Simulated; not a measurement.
Consider a crystal of SiRu₂ in space group F-43m (No. 216), with Si on 4a; Ru on 4c and 4b.

Theory: DFT PBE, scalar-relativistic, plane waves, PAW. Cutoff 420 eV, Γ-centred mesh, Gaussian smearing, no spin polarisation.

Energies over the elements count from the elements' standard structures at the same level, with no fitted energy shifts.

Question: Predict the relaxed structure.

Answer:

Space group F-43m (No. 216). a = 5.740 Å, b = 5.740 Å, c = 5.740 Å, α = 90.00°, β = 90.00°, γ = 90.00°
| atom | site | symmetry | x | y | z |
| --- | --- | --- | --- | --- | --- |
| Si | 4a | -43m | 0.0000 | 0.0000 | 0.0000 |
| Ru | 4c | -43m | 0.2500 | 0.2500 | 0.2500 |
| Ru | 4b | -43m | 0.5000 | 0.0000 | 0.0000 |

Around Si lie 4 Ru at 2.49 Å and 6 Ru at 2.87 Å; around Ru on its first site lie 4 Ru at 2.49 Å and 4 Si at 2.49 Å; Ru on its second site has 4 Ru at 2.49 Å and 6 Si at 2.87 Å.

Question: And its energy and gap?

Answer: The formation energy is +0.02 eV/atom. The gap on the 14×14×14 mesh of the 3-atom cell is 0 eV (a metal). The formation energy is too near zero to say whether this cell lies below the elements.

The last run used Gaussian smearing of 0.10 eV. For metals, differences of a few meV/atom aren't resolved. A later test with randomly moved atoms came back to the same energy, though modes that don't fit the test's cell weren't probed. Another cell of SiRu2 relaxed alike, in Pnma (a Materials Project cell), lies 0.41 eV/atom lower, so this cell isn't the stable form at this level.

Wall time of the runs, where recorded: PBE single point (2 runs, 3 atoms), 1.1 to 4.6 s each; PBE cell relaxation (3 runs, 3 to 12 atoms), 6.9 s to 8.3 min each. They ran on one thread of Intel Xeon Platinum 8488C (Sapphire Rapids). Launch command: `dft run input.yaml --threads 1 --pin off --max-ram 2560MiB --backend cpu --events-out ev --progress --plain --runs-dir out`. Each time covers all that its run computed. The hosts were shared, so the times are rough. The program was a development build.
